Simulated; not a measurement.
SnP, one cell by several methods

```yaml
crystal:
  lattice:
    - [-1.87719, 1.87719, 2.98150]
    - [1.87719, -1.87719, 2.98150]
    - [1.87719, 1.87719, -2.98150]
  atoms:
    - { symbol: Sn, position: [0.00000, 0.00000, 0.00000] }
    - { symbol: P, position: [0.42800, 0.42800, 0.00000] }
```

Atoms are numbered in the order listed.

The cell is COD entry 4343767, as deposited and not checked against the literature; nothing was relaxed. The listed cell was then made from it by scaling, straining or moving an atom.

No spin–orbit coupling, which matters for the heavy atoms here.

Levels of theory: DFT, PBEsol, PAW with the program's default frozen-core files, scalar-relativistic; DFT, PBEsol, all-electron PAW with datasets made for the crystal, scalar-relativistic; DFT, PBEsol, all-electron LAPW, scalar-relativistic.

For PAW: a Γ-centred 13×13×13 k mesh, Fermi–Dirac smearing of 0.05 eV, cutoff 420 eV, no spin polarisation; the PAW files were made with PBE, and the program remakes their frozen cores for this functional. The crystal-made all-electron datasets (AE datasets) take a cutoff of 260 eV at this cell. LAPW targets a basis error of 0.5 meV/atom. The runs share mesh, smearing and spin set-up. Plane-wave (PAW) pressures include the program's estimate of the Pulay term.

Stress and pressure are positive in compression.

The change that made this cell: equal xx and yy strain of -2 %.

```json
{"quantity": "pressure (GPa)", "PAW": "3.57", "AE datasets": "3.56", "LAPW": "3.56"}
{"quantity": "stress xx (GPa)", "PAW": "3.90", "AE datasets": "3.90", "LAPW": "3.90"}
{"quantity": "stress zz (GPa)", "PAW": "2.91", "AE datasets": "2.89", "LAPW": "2.89"}
{"quantity": "force on Sn1, z (eV/Å)", "PAW": "-0.280", "AE datasets": "-0.279", "LAPW": "-0.279"}
{"quantity": "force on P2, z (eV/Å)", "PAW": "0.280", "AE datasets": "0.279", "LAPW": "0.279"}
```

Run times: 3 timed runs behind this (inputs of 2 atoms) needed 8.9 to 34 s of wall time each, on one thread of Intel Xeon 6975P-C (Granite Rapids). Launch command: `dft run input.yaml --threads 1 --pin off --max-ram 3072MiB --backend cpu --events-out ev --progress --plain --runs-dir out`. The hosts were shared, so the times are rough. The program was a development build.
